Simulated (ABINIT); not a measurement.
A calculation with ABINIT 10.8.3 (patched build) of TaSeS (native input, structure from a POSCAR):

run.abi

```
pp_dirpath "./"
pseudos "Ta.GGA_PBE-JTH.xml, Se.GGA_PBE-JTH.xml, S.GGA_PBE-JTH.xml"

structure "poscar:POSCAR"
natom 3

ecut 20.0
pawecutdg 40.0

kptopt 1
ngkpt 9 9 4
nshiftk 1
shiftk 0.0 0.0 0.0

ixc 11

nband 17
occopt 3
tsmear 0.00183747

nstep 100
tolvrs 1.0e-9

iomode 3
prtwf 0
prtden 0
prteig 0
prtebands 0
enunit 1
```

POSCAR

```
TaSeS
1.0
    3.4333277683      0.0000000000      0.0000000000
   -1.7166638842      2.9733490669      0.0000000000
    0.0000000000      0.0000000000      6.3999500000
Ta Se S
1 1 1
Direct
    0.0000000000      0.0000000000      0.0105970000  Ta
    0.6666666667      0.3333333333      0.7439080000  Se
    0.3333333333      0.6666666667      0.2454950000  S
```

Potentials or basis: JTH PAW PBE v2.0.

Command:

```bash
$ abinit run.abi > log 2>&1
```

The cell comes from a database or a generator and needn't be the stable form of this composition.

Task: Write the same calculation in another form: ASE script, Cartesian positions.

Result: As run:

File run.py:

```python
import json, os
import numpy as np
from ase.units import GPa
from ase.calculators.abinit import Abinit, AbinitProfile
from ase.io import read

atoms = read('TaSeS.xyz')

profile = AbinitProfile(command='abinit', pp_paths=[os.path.abspath('pseudos')])
params = dict(
    pps='pawxml', xc='PBE',
    ecut=544.2277,
    pawecutdg=1088.4554,
    kptopt=1,
    ngkpt=[9, 9, 4],
    nshiftk=1,
    shiftk=[0.0, 0.0, 0.0],
    ixc=11,
    nband=17,
    occopt=3,
    tsmear=0.05,
    nstep=100,
    tolvrs=1e-09,
    prtwf=0,
    prtden=0,
)

atoms.calc = Abinit(profile=profile, directory='run', **params)
energy = atoms.get_potential_energy()
forces = atoms.get_forces()
stress = atoms.get_stress()
print(f'energy {energy:.6f} eV')
print('forces (eV/A)')
print(np.round(forces, 5))
print('stress (GPa, Voigt, tension positive)', np.round(stress / GPa, 4))
json.dump(dict(energy=energy, forces=forces.tolist(), stress=stress.tolist(), cell=atoms.cell.tolist(), frac=atoms.get_scaled_positions(wrap=False).tolist()), open('results.json', 'w'))
```

Contents of TaSeS.xyz:

```xyz
3
Lattice="3.4333277683 0.0000000000 0.0000000000 -1.7166638842 2.9733490669 0.0000000000 0.0000000000 0.0000000000 6.3999500000" Properties=species:S:1:pos:R:3 pbc="T T T"
Ta     0.0000000000      0.0000000000      0.0678202702
Se     1.7166638843      0.9911163555      4.7609740046
S     -0.0000000002      1.9822327114      1.5711557252
```

Potentials or basis: JTH PAW PBE v2.0.

Launch:

```console
$ python run.py
```

Both were run:

|  | native input, structure from a POSCAR | ASE script, Cartesian positions |
| --- | --- | --- |
| Pressure | -0.5 GPa | -0.5 GPa |
| Largest force | 0.174 eV/Å | 0.174 eV/Å |
| Band gap on the k mesh | none (metal or under the smearing width) | none (metal or under the smearing width) |
| Valence electrons inside the program's atomic spheres | Ta 10.47; Se 3.99; S 3.60 | Ta 10.47; Se 3.99; S 3.60 |

Keys that steer only the numerical path or the files written may differ.

Caveat: this functional lacks dispersion, which binds the layers, so the pressure and a relaxed spacing across them are unreliable.

Cost: two timed runs behind this (PBE single point; inputs of 3 atoms) needed 64 s of wall time each, on one thread of Arm Neoverse V1. The hosts were shared, so the times are rough.
